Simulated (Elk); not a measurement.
**Core levels of NbH2**

```
Nb H
1.0
     0.00000    2.28456    2.28456
     2.28456    0.00000    2.28456
     2.28456    2.28456    0.00000
Nb H
1 2
Direct
  0.00000 0.00000 0.00000
  0.25000 0.25000 0.25000
  0.75000 0.75000 0.75000
```

Atoms are numbered in the order listed.

The conventional cell has a = 4.569 Å, b = 4.569 Å, c = 4.569 Å, α = 90.00°, β = 90.00°, γ = 90.00°. Around Nb (atom 1) lie 8 H at 1.98 Å. H (atom 2) is surrounded by 4 Nb at 1.98 Å.

Structure from Materials Project entry mp-24154 (possibly hypothetical), not relaxed further.

Spin polarisation is left out, and whether a magnetic state lies lower isn't shown here.

These are results of DFT, PBE, all-electron APW+lo, Dirac cores, scalar-relativistic bands in Elk 11.2.3 with local patches, not measurements.

Settings: a Γ-centred 12×12×12 k mesh, Fermi–Dirac smearing of 0.0272 eV, R·Kmax = 8 on the mean sphere radius, lmax = 10, no spin polarisation; no run of a second program bears this one out, and levels, gaps and moments can depend on Elk's basis and start.

Levels are Kohn–Sham eigenvalues in eV below the Fermi level. Cores are solved by the Dirac equation on point nuclei, without Breit or QED terms; the bands are scalar-relativistic. These are initial-state values: measured binding energies are usually larger (except deep s levels of the heaviest atoms), while splittings and shifts carry over better.

Nb1 (sphere radius 2.22 bohr, 38.16 e inside): 1s 18797.1, 2s 2626.4, 2p1/2 2410.0, 2p3/2 2314.2, 3s 435.82, 3p1/2 354.35, 3p3/2 338.84, 3d3/2 195.03, 3d5/2 192.14

(1) What are the spin–orbit splittings of the core shells of Nb1?

Answers

(1) 2p 95.8 eV, 3p 15.5 eV, 3d 2.9 eV.

The Elk run behind this (3 atoms in its input) took 88 s (wall time) on one thread (processor not recorded).
